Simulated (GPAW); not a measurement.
HgS:

```
Hg S
1.0
     0.00000    2.92585    2.92585
     2.92585    0.00000    2.92585
     2.92585    2.92585    0.00000
Hg S
1 1
Direct
  0.00000 0.00000 0.00000
  0.75000 0.75000 0.75000
```

Measurements of this composition are mostly on another form, of space group No. 152.

Base run:

```yaml
Program: GPAW 26.7.0
Functional: revPBE
Potentials_or_basis: the program's PAW data sets (release 1.2.1) made for this functional
Cutoff: 600 eV
Basis: pw
k_mesh: 8 × 8 × 8
Occupations: fermi-dirac, width 0.05 eV
Spin: no spin polarisation
```

Its results: pressure 6.5 GPa.

Question: The run is repeated on the same cell with these changes: functional from revPBE to RPBE. What comes out?

Answer: Pressure 7.1 GPa.

Cost: of two timed runs behind this (inputs of 2 atoms), the shorter took 53 s of wall time and the longer 54 s, on one thread of Arm Neoverse V1. The hosts were shared, so the times are rough.
